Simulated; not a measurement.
GaAs:

```
As Ga
1.0
     2.67506    0.00000    0.00000
     0.00000    5.26948    0.00000
     0.00000    0.00000    2.82210
As Ga
1 1
Direct
  0.00000 0.00000 0.00061
  0.00000 0.50000 0.64939
```

Measurements of this composition are mostly on another form, of space group No. 216.

- Program: an electronic-structure code
- Task: relaxation of cell and atoms
- Functional: B3LYP
- Potentials or basis: built-in PAW
- Cutoff: 420 eV (not typed: the program's choice for these potentials)
- k mesh: 5 × 3 × 5
- Occupations: fermi-dirac, width 0.05 eV
- Spin: no spin polarisation

At the start: volume 19.89 Å³/atom.

**Question.** Where does the relaxation end?

**Answer.** It ends after 10 steps and the volume is 20.92 Å³/atom (+5.2 %); space group Pmm2 (No. 25, to 0.05 Å).

Step by step:
```csv
step,energy change (eV),largest force (eV/Å),volume (Å³)
1,0.0000,0.1301,39.78
2,-0.1635,0.0758,40.95
3,-0.1968,0.0314,41.09
4,-0.2020,0.0250,41.57
5,-0.2026,0.0085,41.80
6,-0.2027,0.0012,41.80
7,-0.2027,0.0001,41.81
8,-0.2039,0.0003,41.81
9,-0.2039,0.0000,41.84
10,-0.2039,0.0000,41.84
```

Final structure:
```yaml
crystal:
  lattice:
    - [2.57938, 0.00000, 0.00000]
    - [0.00000, 5.25057, 0.00000]
    - [0.00000, 0.00000, 3.08963]
  atoms:
    - { symbol: As, position: [0.00000, 0.00000, 0.96923] }
    - { symbol: Ga, position: [0.00000, 0.50000, 0.68077] }
```

Caveat: the k mesh is coarse (spacing up to 0.47 Å⁻¹), so the values aren't converged, least of all with exact exchange; the plane-wave basis is chosen anew once the cell has moved, so the energies of steps on either side of that aren't comparable; the PAW data sets come from PBE, with cores solved anew for the run's functional, which leaves a small shift of forces and pressure.

Timing: the B3LYP cell relaxation behind this (2 atoms in its input) took 1.9 min (wall time) on one NVIDIA H100 GPU, with 2 threads of AMD EPYC 7R13 (Zen 3). The host was shared, so the time is rough. The program was a development build.
